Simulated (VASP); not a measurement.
LaTe:

```
La Te
1.0
     0.00000    3.21800    3.21800
     3.21800    0.00000    3.21800
     3.21800    3.21800    0.00000
La Te
1 1
Cartesian
  0.0000 0.0000 0.0000
  3.2180 3.2180 3.2180
```

```yaml
Program: VASP 6.6.1
Task: relaxation of cell and atoms
Functional: PBE
Potentials_or_basis: VASP PAW PBE potentials, release 64 (La, Te)
Cutoff: 580 eV
k_mesh: 7 × 7 × 7
Occupations: fermi-dirac, width 0.05 eV
Spin: no spin polarisation
```

At the start: pressure 1.3 GPa; volume 33.32 Å³/atom.

Where does the relaxation end?

Over 3 steps the energy falls by 3.1 meV/atom and the volume is 34.09 Å³/atom (+2.3 %); space group Fm-3m (No. 225, to 0.05 Å).

The path:
```csv
step,energy change (eV),largest force (eV/Å),pressure (GPa),volume (Å³)
1,0.0000,0.0000,1.34,66.65
2,-0.0028,0.0000,-0.92,69.38
3,-0.0062,0.0000,0.02,68.18
```

Final structure:
```cif
data_structure
_symmetry_space_group_name_H-M 'P 1'
_symmetry_Int_Tables_number 1
_cell_length_a 4.5857
_cell_length_b 4.5857
_cell_length_c 4.5857
_cell_angle_alpha 60.000
_cell_angle_beta 60.000
_cell_angle_gamma 60.000
_cell_volume 68.18
loop_
_atom_site_label
_atom_site_type_symbol
_atom_site_fract_x
_atom_site_fract_y
_atom_site_fract_z
_atom_site_occupancy
La1 La 0.00000 0.00000 0.00000 1
Te1 Te 0.50000 0.50000 0.50000 1
```

The PBE cell relaxation behind this (2 atoms in its input) needed 3.6 min (wall time) on one MPI rank of AMD EPYC 7R43 (Zen 3). Launch command: `mpirun -np 1 vasp_std > vasp.out`. The host was shared with other jobs.
